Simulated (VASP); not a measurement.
Crystal: BaAlSi.

```xyz
3
Lattice="4.3076 0.0000 0.0000 -2.1538 3.7305 0.0000 0.0000 0.0000 5.2259" Properties=species:S:1:pos:R:3 pbc="T T T"
Ba    0.0000    0.0000    0.0000
Al    2.1538    1.2435    2.6129
Si    0.0000    2.4870    2.6129
```

The cell comes from a database or a generator and needn't be the stable form of this composition.

```yaml
Program: VASP 6.6.1
Task: relaxation of cell and atoms
Functional: PBEsol
Potentials_or_basis: VASP PAW PBE potentials, release 64 (Ba_sv, Al, Si)
Cutoff: 600 eV
k_mesh: 12 × 12 × 7
Occupations: methfessel-paxton, width 0.1 eV
Spin: no spin polarisation
```

At the start: pressure -1.5 GPa; volume 27.99 Å³/atom.

Where does the relaxation end?

Over 5 steps the energy falls by 5.9 meV/atom and the volume is 27.04 Å³/atom (-3.4 %); space group P-6m2 (No. 187, to 0.05 Å).

The path:
```
step  energy change (eV)  largest force (eV/Å)  pressure (GPa)  volume (Å³)
   1              0.0000                0.0000           -1.47        83.98
   2             -0.0147                0.0000            0.34        80.89
   3             -0.0148                0.0000            0.18        81.15
   4             -0.0173                0.0000            0.07        81.12
   5             -0.0177                0.0000            0.02        81.11
```

Final structure:
```cif
data_structure
_symmetry_space_group_name_H-M 'P 1'
_symmetry_Int_Tables_number 1
_cell_length_a 4.2898
_cell_length_b 4.2898
_cell_length_c 5.0891
_cell_angle_alpha 90.000
_cell_angle_beta 90.000
_cell_angle_gamma 120.000
_cell_volume 81.11
loop_
_atom_site_label
_atom_site_type_symbol
_atom_site_fract_x
_atom_site_fract_y
_atom_site_fract_z
_atom_site_occupancy
Ba1 Ba 0.00000 0.00000 0.00000 1
Al1 Al 0.66667 0.33333 0.50000 1
Si1 Si 0.33333 0.66667 0.50000 1
```

Caveat: the PAW data sets were made with another functional, which shifts forces and pressure a little.

Time and hardware: the PBEsol cell relaxation behind this (3 atoms in its input) needed 2.4 min (wall time) on one MPI rank of AMD EPYC 9R45 (Zen 5). The command was `mpirun -np 1 vasp_std > vasp.out`. The host was shared, so the time is rough.
